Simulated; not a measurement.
Relax this structure to zero stress and force, keeping its symmetry:

```xyz
3
Lattice="3.1089 0.0000 0.0000 -1.5545 2.6924 0.0000 0.0000 0.0000 3.3272" Properties=species:S:1:pos:R:3 pbc="T T T"
Nb    0.0000    0.0000    0.0000
B     0.0000    1.7949    1.6636
B     1.5545    0.8975    1.6636
```

Computed with an electronic-structure code, DFT PBE+D3(BJ), scalar-relativistic, plane waves, PAW.

Plane waves to 420 eV, a k mesh through Γ of 18×18×14 on the computed 3-atom cell and Gaussian smearing (0.10 eV); no spin polarisation.

**Question.** What does it relax to?

**Answer.** The volume drops by 0.25 Å³/atom to 9.03 Å³/atom, and the energy falls by 6.3 meV/atom. Final structure:
Space group P6/mmm (No. 191). a = 3.083 Å, b = 3.083 Å, c = 3.292 Å, α = 90.00°, β = 90.00°, γ = 120.00°
| atom | site | symmetry | x | y | z |
| --- | --- | --- | --- | --- | --- |
| Nb | 1a | 6/mmm | 0.0000 | 0.0000 | 0.0000 |
| B | 2d | -6m2 | 0.3333 | 0.6667 | 0.5000 |

Cost: 1 run of about 1.4 core-minutes, on Intel Xeon Processor @ 2.50GHz (Skylake/Cascade Lake) (shared hosts).